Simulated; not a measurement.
**Turned bonded groups in H5PbCBr3N2**

Level of theory: DFT PBE+D3(BJ), scalar-relativistic, plane waves, PAW.

Settings: cutoff 420 eV, Γ-centred mesh 4×4×4 on the computed 12-atom cell, Gaussian smearing of 0.02 eV; no spin polarisation for the host; each changed cell takes a mesh and smearing chosen by its own gap and starts from the host's moments or customary ones, or runs without spin. Cells and atoms are relaxed to the nearest stationary point that keeps the symmetry of their start (forces under 0.02 to 0.04 eV/Å, stress under 0.1 to 0.2 GPa); energies are at zero smearing, without zero-point or thermal terms.

First relaxed cell:

```
CELL_PARAMETERS angstrom
6.05430 0.00000 0.00000
0.00000 6.13838 0.00000
0.00000 0.00000 5.92043
ATOMIC_POSITIONS crystal
H 0.50000 0.71139 0.25924
H 0.50000 0.28861 0.25924
H 0.50000 0.50000 0.71474
H 0.50000 0.17631 0.53115
H 0.50000 0.82369 0.53115
Pb 0.00000 0.00000 0.94770
C 0.50000 0.50000 0.53055
Br 0.00000 0.50000 0.96368
Br 0.00000 0.00000 0.44854
Br 0.50000 0.00000 0.92239
N 0.50000 0.31024 0.43006
N 0.50000 0.68976 0.43006
```

After turning one bonded group (molecular ion or hydroxyl) at random and relaxing again (A):

```yaml
crystal:
  lattice:
    - [6.00787, 0.02348, -0.01549]
    - [0.02381, 6.00607, -0.40352]
    - [-0.01515, -0.38920, 5.99195]
  atoms:
    - { symbol: H, position: [0.66828, 0.28366, 0.53352] }
    - { symbol: H, position: [0.69233, 0.55478, 0.24840] }
    - { symbol: H, position: [0.27650, 0.59425, 0.52532] }
    - { symbol: H, position: [0.46784, 0.73628, 0.23741] }
    - { symbol: H, position: [0.42988, 0.30273, 0.69887] }
    - { symbol: Pb, position: [0.98150, 0.99653, 0.95976] }
    - { symbol: C, position: [0.43930, 0.52504, 0.47308] }
    - { symbol: Br, position: [0.01130, 0.49723, 0.98281] }
    - { symbol: Br, position: [0.99392, 0.03161, 0.45690] }
    - { symbol: Br, position: [0.47930, 0.00492, 0.96487] }
    - { symbol: N, position: [0.54048, 0.61030, 0.31142] }
    - { symbol: N, position: [0.51937, 0.36266, 0.57615] }
```

The table gives the energy and gap of these cells against the first.

```tsv
cell	ΔE (meV/atom)	space group	gap on mesh (eV)
first	0.0	Pmm2	1.70
A	-20.0	P1	1.88
```

Spin-orbit coupling is left out.

Cost: 3 runs of about 5.8 core-minutes in all, on Intel Xeon 6975P-C (Granite Rapids) (shared hosts).